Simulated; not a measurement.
# SnH₈N₂Cl₆ — ³⁷Cl NMR of the central transition

Cell: a computed structure from the Materials Project (it need not be an observed phase), taken as it stands.

Space group Fm-3m (No. 225); a = 9.9890 Å.

```csv
site,Wyckoff,site symmetry,x,y,z
Sn,4a,m-3m,0.0000,0.0000,0.0000
H,32f,.3m,0.1907,0.3093,0.1907
N,8c,-43m,0.2500,0.2500,0.2500
Cl,24e,4m.m,0.5000,0.2449,0.5000
```

One atom of each set is listed; the run and its k-mesh use a cell of 17 atoms with edges of 7.06, 7.06, 7.06 Å.

The numbers come from a DFT calculation (r2SCAN, plane waves and PAW, scalar-relativistic, 500 eV cutoff, Γ-centred 5×5×5 k-points, Fermi–Dirac smearing 0.02 eV).

³⁷Cl has I = 3/2 and Q = -63.93 mb (Pyykkö 2018); at 18.8 T its Larmor frequency is ν₀ = 65.4 MHz. Only the quadrupole interaction is simulated: positions count from each site's isotropic chemical shift, and shift anisotropy, dipolar and J coupling are left out.

Q: Give C_Q, η, the quadrupolar product P_Q = |C_Q|(1 + η²/3)^½, the second-order isotropic shift and the breadth of the pattern (static powder) for each Cl site.

A: 

```tsv
site	first shell	C_Q (MHz)	η	P_Q (MHz)	δ_QIS (ppm)	breadth (kHz)
Cl	1 Sn at 2.45 Å	-24.9	0.00	24.9	-3614	1230
```

δ_QIS = −(ν_Q²/30ν₀²)[I(I+1) − 3/4](1 + η²/3) × 10⁶ ppm with ν_Q = 3|C_Q|/[2I(2I−1)]; it falls as 1/B₀² in ppm, and the breadth as 1/B₀ in kHz.

An axis of threefold or higher order runs through Cl, so V_zz lies along it and η is zero.

With ν_Q/ν₀ up to 0.19, terms beyond second order are no longer negligible.

Without spin–orbit coupling (the program notes it for Sn) the gradients can shift by some per cent, and by up to a factor of two, as the program warns.

Hardware: 1 thread of Arm Neoverse V1 (aarch64; 8 cores open to the job, memory cap 2.5 GiB, no GPU), a shared host with a load of 0.2 a core. Wall time 34 s, CPU time 34 s, peak memory 1.2 GiB.
